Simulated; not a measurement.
**TiSe2: one cell, many SCF starts**

How much does the result for TiSe2 depend on the starting moments? The same cell is run from several starts. We look at TiSe$_{2}$: its deposited structure (space group P-3m1, primitive cell doubled), with 6 atoms per cell. Source: COD entry 1537860.

Method: DFT PBE, PAW, plane waves, scalar-relativistic.

## (1) The system as given

The structure is trigonal, space group P-3m1 (No. 164). Conventional cell: a = 3.548 Å, b = 3.548 Å, c = 5.998 Å, α = 90.00°, β = 90.00°, γ = 120.00°. Se (site symmetry 3m) has 3 Ti at 2.54 Å as nearest neighbours. Ti (site symmetry -3m) has 6 Se at 2.54 Å as nearest neighbours.

Structure file:

```xyz
6
Lattice="7.0960 0.0000 0.0000 -1.7740 3.0727 0.0000 0.0000 0.0000 5.9980" Properties=species:S:1:pos:R:3 pbc="T T T"
Se    0.0000    2.0484    1.4995
Se    3.5480    2.0484    1.4995
Se    1.7740    1.0242    4.4985
Se    5.3220    1.0242    4.4985
Ti    0.0000    0.0000    0.0000
Ti    3.5480    0.0000    0.0000
```

Labels such as Ti6 number the atoms in the order of the input file.

The first starts: parallel moments, plain SCF; opposed moments +-, plain SCF; no spin polarisation; spin on, no moments given (the program may seed its own), plain SCF. Further starts follow from what these give.

A plain SCF has the search for lower states switched off and ends at the first converged state. Ends within 0.2 meV/atom and 0.1 μB count as one state.

Site moments are integrals over atomic spheres and don't add up to the total.

## (2) Parallel moments, plain SCF

Contents of input.yaml:

```yaml
crystal:
  lattice:
    - [7.09600162, 0.0, 0.0]
    - [-1.7740004, 3.07265883, 0.0]
    - [0.0, 0.0, 5.998]
  atoms:
    - { symbol: Se, position: [0.16666667, 0.66666667, 0.25] }
    - { symbol: Se, position: [0.66666667, 0.66666667, 0.25] }
    - { symbol: Se, position: [0.33333333, 0.33333333, 0.75] }
    - { symbol: Se, position: [0.83333333, 0.33333333, 0.75] }
    - { symbol: Ti, position: [0.0, 0.0, 0.0], spin: 1.0 }
    - { symbol: Ti, position: [0.5, 0.0, 0.0], spin: 1.0 }
magnetization:
  spin_polarized: true
hamiltonian:
  xc: pbe
  pseudopotentials: { kind: paw }
basis:
  ecutwfc: 420
kpoints:
  mp_grid: { grid: [3, 6, 3] }
scf:
  occupations: { method: fermi_dirac, width: 0.02 }
  lower_state_search: "off"
output:
  forces: true
  stress: true
```

Output, cut to the lines that bear on the results:

```text
[...]
Pseudopotentials: kind: paw
Pseudopotential: Se, paw, valence charge 16, recommended cutoff 420 eV (normal), Se.paw
Pseudopotential: Ti, paw, valence charge 12, recommended cutoff 420 eV (normal), Ti.paw
Functional definition: PBE
[...]
Crystal: 6 atoms, lattice volume = 130.778 Å³
Basis set: ecut = 420 eV, 2563 PW (Γ), exchange–correlation on 96×48×90 points (8 copies of the dense FFT grid, shifted against one another)
Bands: 54, of which v1, the nominal top of the filled ones, is band 44 counted from 1 (43 counted from 0)
Symmetry: 8 space group operations
Space group: P-3m1 (ITA 164), of the structure as read, at distance tolerance 5.1e-5 Å
Magnetic group: BNS 164.85 (UNI 1315), of the structure as read, at distance tolerance 5.1e-5 Å
k-points: 20 of 54
[...]
Starting moments: Σ|m| = 2 μB on 2 of 6 sites
[...]
SCF iter   1: F=—  HF=-26885.419754 eV  |F-HF|=—  |Δ(HF+E_count)|=         —  Δρ=5.64e-2 (↑3.32e-2 ↓5.64e-2)  dr2=3.01e1  dr2_m=3.35e-1  M=0.841 μB ∫|m|=1.441 μB  β_m=0.30  ethr=3.10e-3  ⟨swp⟩=6.2  Hψ=7711  notcnv=0  defer=2
[...]
spin=Collinear: Kerker preconditioning applied to the charge; magnetization (m = ρ↑ − ρ↓) channel mixes plain (no charge-response kernel on spin).
[...]
spin-set hold released at iteration 7 (site moments contracting): the magnetisation degrees of freedom join the quasi-Newton model from the next iteration; the mixer history was flushed
[...]
SCF iter  19: F=-26882.280109 eV  HF=-26882.280109 eV  |F-HF|=2.18e-11  |Δ(HF+E_count)|=  7.46e-10  Δρ=1.56e-7 (↑1.39e-7 ↓1.56e-7)  dr2=1.60e-10  dr2_m=3.19e-12  M=0.000 μB ∫|m|=0.000 μB  ethr=2.23e-12  ⟨swp⟩=1.0  Hψ=5209  notcnv=0
WARN: the starting moments were not kept: the SCF closed with an absolute magnetisation of 2.8e-6 μB, where they sum to 2 μB in size (2 sites). That is at most 0.1 of that sum. Measured as dr2_m measures the in/out step, that magnetisation stands 4.5e-13 eV from none, at or under the [...]
SCF converged after 19 iterations
Magnetization: 0.0000 μB (44.0000 up, 44.0000 down)
Absolute magnetization: 0.0000 μB (∫|ρ↑−ρ↓|, with the PAW one-centre terms)
Spin contamination: 0.0000 ħ² per cell (⟨S²⟩ above its minimum at these occupations)
Per-site moments (μB) at R_I (Å): [(3.025348974039359e-7, 1.047181717954878), (3.025348974039358e-7, 1.0471817179548777), (3.025348974887521e-7, 1.047181717954878), (3.025348974887521e-7, 1.047181717954878), (-1.8538641475498652e-7, 1.0471817179548777), (-1.8538641475498655e-7, 1.047181717954878)]
Free energy (F): -26882.280109 eV
[...]
E sigma→0 (E₀):  -26882.277792 eV
Entropy (-TS):   -0.004635 eV (-0.772 meV/atom)
Fermi energy:    9.599530 eV
[...]
--- Forces (eV/Å), atoms counted from 1 ---
  atom   1  Se    -0.00000010    -0.00000006     0.42966213
  atom   2  Se    -0.00000010    -0.00000006     0.42966213
  atom   3  Se     0.00000010     0.00000006    -0.42966213
  atom   4  Se     0.00000010     0.00000006    -0.42966213
  atom   5  Ti     0.00000000     0.00000000    -0.00000000
  atom   6  Ti     0.00000000    -0.00000000     0.00000000
[...]
--- Stress (GPa, compression-positive) ---
        1.467626       0.000000      -0.000001
        0.000000       1.467626      -0.000000
       -0.000001      -0.000000       4.744303
  P = ⅓ Tr σ = 2.5599 GPa (25.599 kbar)
```

It took 14 s on 2 threads of an Arm CPU, shared host; peak memory 0.54 GiB.

End: non-magnetic, no gap on the k-mesh.

## (3) Opposed moments +-, plain SCF

input.yaml: that of step 2 with these lines changed.

```diff
@@ -11,3 +11,3 @@
     - { symbol: Ti, position: [0.0, 0.0, 0.0], spin: 1.0 }
-    - { symbol: Ti, position: [0.5, 0.0, 0.0], spin: 1.0 }
+    - { symbol: Ti, position: [0.5, 0.0, 0.0], spin: -1.0 }
 magnetization:
```

Output, cut to the lines that bear on the results:

```text
[... 12 lines as in an earlier run ...]
Symmetry: 4 space group operations
Space group: P2/m (ITA 10), of the structure as read, at distance tolerance 5.1e-5 Å
Magnetic group: BNS 10.49 (UNI 56), of the structure as read, at distance tolerance 5.1e-5 Å
[... 7 lines as in an earlier run ...]
Starting moments: Σ|m| = 2 μB on 2 of 6 sites
Starting magnetic order: antiferromagnet; a translation exchanges its spin sublattices: spin-degenerate at every k-point
[... 2 lines as in an earlier run ...]
spin-down is spin-up translated by (0.5, 0, 0): one eigenproblem is solved per k-point and the antiferromagnetic symmetry of the starting moments is kept exactly by this SCF (crystal.symmetry.spin_inversion_symmetry: false solves both channels; [...]
SCF iter   1: F=—  HF=-26885.425482 eV  |F-HF|=—  |Δ(HF+E_count)|=         —  Δρ=4.60e-2 (↑4.60e-2 ↓4.60e-2)  dr2=2.99e1  dr2_m=3.25e-1  M=0.000 μB ∫|m|=1.297 μB  β_m=0.30  ethr=3.10e-3  ⟨swp⟩=5.8  Hψ=3788  notcnv=0
[...]
WARN: the starting moments were not kept: the SCF closed with an absolute magnetisation of 1.7e-5 μB, where they sum to 2 μB in size (2 sites). That is at most 0.1 of that sum. Measured as dr2_m measures the in/out step, that magnetisation stands 2.5e-11 eV from none, at or under the [...]
SCF converged after 17 iterations
Magnetization: 0.0000 μB (44.0000 up, 44.0000 down)
Absolute magnetization: 0.0000 μB (∫|ρ↑−ρ↓|, with the PAW one-centre terms)
Spin contamination: 0.0000 ħ² per cell (⟨S²⟩ above its minimum at these occupations)
Per-site moments (μB) at R_I (Å): [(1.3221154324837558e-7, 1.047181717954878), (-1.3221154324837545e-7, 1.0471817179548777), (-1.3221154327892552e-7, 1.047181717954878), (1.322115432789254e-7, 1.047181717954878), (3.7909808299903145e-6, 1.0471817179548777), (-3.790980829990315e-6, [...]
Free energy (F): -26882.280109 eV
[...]
E sigma→0 (E₀):  -26882.277792 eV
Entropy (-TS):   -0.004635 eV (-0.772 meV/atom)
Fermi energy:    9.599522 eV
[... 28 lines left out: energy terms, forces, stress ...]
```

Wall time 8.1 s (2 threads of an Arm CPU, shared host); peak memory 0.54 GiB.

Nothing new: the 17 iterations lead to the state found in step 2 (non-magnetic).

## (4) No spin polarisation

input.yaml: that of step 3 with these lines changed.

```diff
@@ -10,6 +10,4 @@
     - { symbol: Se, position: [0.83333333, 0.33333333, 0.75] }
-    - { symbol: Ti, position: [0.0, 0.0, 0.0], spin: 1.0 }
-    - { symbol: Ti, position: [0.5, 0.0, 0.0], spin: -1.0 }
-magnetization:
-  spin_polarized: true
+    - { symbol: Ti, position: [0.0, 0.0, 0.0] }
+    - { symbol: Ti, position: [0.5, 0.0, 0.0] }
 hamiltonian:
```

Output, cut to the lines that bear on the results:

```text
[... 11 lines as in an earlier run ...]
Bands: 50, of which v1, the nominal top of the filled ones, is band 44 counted from 1 (43 counted from 0)
[... 8 lines as in an earlier run ...]
[...]
[... 2 lines as in an earlier run ...]
SCF iter   1: F=—  HF=-26882.280363 eV  |F-HF|=—  |Δ(HF+E_count)|=         —  Δρ=2.06e-3  dr2=9.71e-3  ethr=1.77e-3  ⟨swp⟩=5.8  Hψ=3497  notcnv=0
[...]
SCF iter   6: F=-26882.280109 eV  HF=-26882.280109 eV  |F-HF|=2.07e-8  |Δ(HF+E_count)|=   1.83e-7  Δρ=5.56e-6  dr2=3.32e-8  ethr=1.14e-10  ⟨swp⟩=3.0  Hψ=4117  notcnv=0
[...]
SCF converged after 6 iterations
Free energy (F): -26882.280109 eV
[...]
E sigma→0 (E₀):  -26882.277792 eV
Entropy (-TS):   -0.004634 eV (-0.772 meV/atom)
Fermi energy:    9.599555 eV
[... 28 lines left out: energy terms, forces, stress ...]
```

Wall time 3.4 s (2 threads of an Arm CPU, shared host); peak memory 0.45 GiB.

Nothing new: the 6 iterations lead to the state found in step 2 (non-magnetic).

## (5) Spin on, no moments given (the program may seed its own), plain SCF

input.yaml: that of step 4 with these lines changed.

```diff
@@ -25 +25,3 @@
   stress: true
+magnetization:
+  spin_polarized: true
```

Output, cut to the lines that bear on the results:

```text
[... 11 lines as in an earlier run ...]
Bands: 53, of which v1, the nominal top of the filled ones, is band 44 counted from 1 (43 counted from 0)
[... 8 lines as in an earlier run ...]
[...]
[... 2 lines as in an earlier run ...]
SCF iter   1: F=—  HF=-26891.882817 eV  |F-HF|=—  |Δ(HF+E_count)|=         —  Δρ=1.05e-1 (↑1.05e-1 ↓1.05e-1)  dr2=1.39e2  dr2_m=0.00e0  M=0.000 μB ∫|m|=0.000 μB  β_m=0.30  ethr=3.10e-3  ⟨swp⟩=6.5  Hψ=3794  notcnv=0
[...]
[... 1 line as in an earlier run ...]
[...]
[... 1 line as in an earlier run ...]
[...]
SCF iter  18: F=-26882.280109 eV  HF=-26882.280109 eV  |F-HF|=7.35e-9  |Δ(HF+E_count)|=   3.11e-9  Δρ=9.41e-7 (↑9.41e-7 ↓9.41e-7)  dr2=5.76e-9  dr2_m=0.00e0  M=0.000 μB ∫|m|=0.000 μB  ethr=1.02e-10  ⟨swp⟩=4.0  Hψ=3617  notcnv=0
[...]
this state was not tested for a lower state beside it, because too few of the mixer's solves of this state at the end of the SCF gave a reading for the test (the SCF was short, the solves that were read can be of a state that the SCF has left, the mixer's history had been emptied shortly [...]
SCF converged after 18 iterations
Magnetization: 0.0000 μB (44.0000 up, 44.0000 down)
Absolute magnetization: 0.0000 μB (∫|ρ↑−ρ↓|)
Spin contamination: 0.0000 ħ² per cell (⟨S²⟩ above its minimum at these occupations)
Per-site moments (μB) at R_I (Å): [(0.0, 1.047181717954878), (0.0, 1.0471817179548777), (0.0, 1.047181717954878), (0.0, 1.047181717954878), (0.0, 1.0471817179548777), (0.0, 1.047181717954878)]
Free energy (F): -26882.280109 eV
[...]
E sigma→0 (E₀):  -26882.277792 eV
Entropy (-TS):   -0.004635 eV (-0.772 meV/atom)
Fermi energy:    9.599534 eV
[... 28 lines left out: energy terms, forces, stress ...]
```

It took 11 s on 2 threads of an Arm CPU, shared host; peak memory 0.53 GiB.

This is the state of step 2 again (non-magnetic), after 18 iterations.

## (6) Parallel moments scaled by 0.2, plain SCF

input.yaml: that of step 5 with these lines changed.

```diff
@@ -10,4 +10,6 @@
     - { symbol: Se, position: [0.83333333, 0.33333333, 0.75] }
-    - { symbol: Ti, position: [0.0, 0.0, 0.0] }
-    - { symbol: Ti, position: [0.5, 0.0, 0.0] }
+    - { symbol: Ti, position: [0.0, 0.0, 0.0], spin: 0.2 }
+    - { symbol: Ti, position: [0.5, 0.0, 0.0], spin: 0.2 }
+magnetization:
+  spin_polarized: true
 hamiltonian:
@@ -25,3 +27 @@
   stress: true
-magnetization:
-  spin_polarized: true
```

Output, cut to the lines that bear on the results:

```text
[... 22 lines as in an earlier run ...]
Starting moments: Σ|m| = 0.4 μB on 2 of 6 sites
[... 2 lines as in an earlier run ...]
SCF iter   1: F=—  HF=-26885.615395 eV  |F-HF|=—  |Δ(HF+E_count)|=         —  Δρ=4.43e-2 (↑3.95e-2 ↓4.43e-2)  dr2=2.86e1  dr2_m=1.34e-2  M=0.171 μB ∫|m|=0.288 μB  β_m=0.30  ethr=3.10e-3  ⟨swp⟩=6.3  Hψ=7775  notcnv=0
[...]
[... 1 line as in an earlier run ...]
[...]
spin-set hold released at iteration 7 (site moments contracting): the magnetisation degrees of freedom join the quasi-Newton model from the next iteration; the mixer history was flushed
[...]
SCF iter  17: F=-26882.280109 eV  HF=-26882.280109 eV  |F-HF|=1.61e-9  |Δ(HF+E_count)|=   4.57e-9  Δρ=6.32e-7 (↑3.99e-7 ↓6.32e-7)  dr2=2.30e-9  dr2_m=2.42e-11  M=0.000 μB ∫|m|=0.000 μB  ethr=8.16e-12  ⟨swp⟩=1.0  Hψ=6096  notcnv=0
WARN: the starting moments were not kept: the SCF closed with an absolute magnetisation of 1.0e-4 μB, where they sum to 0.4 μB in size (2 sites). That is at most 0.1 of that sum. Measured as dr2_m measures the in/out step, that magnetisation stands 1.5e-9 eV from none, at or under the [...]
SCF converged after 17 iterations
Magnetization: 0.0001 μB (44.0000 up, 44.0000 down)
Absolute magnetization: 0.0001 μB (∫|ρ↑−ρ↓|, with the PAW one-centre terms)
Spin contamination: 0.0000 ħ² per cell (⟨S²⟩ above its minimum at these occupations)
Per-site moments (μB) at R_I (Å): [(-3.02350464070681e-6, 1.047181717954878), (-3.023504640706809e-6, 1.0471817179548777), (-3.0235046405614963e-6, 1.047181717954878), (-3.023504640561496e-6, 1.047181717954878), (3.0696840539899394e-5, 1.0471817179548777), (3.06968405398994e-5, 1.047181717954878)]
Free energy (F): -26882.280109 eV
[...]
E sigma→0 (E₀):  -26882.277792 eV
Entropy (-TS):   -0.004635 eV (-0.772 meV/atom)
Fermi energy:    9.599513 eV
[... 28 lines left out: energy terms, forces, stress ...]
```

Wall time 13 s (2 threads of an Arm CPU, shared host); peak memory 0.54 GiB.

The run ends in the same state as step 2 (non-magnetic); it took 17 iterations.

(Continued in part 2 of 2.)
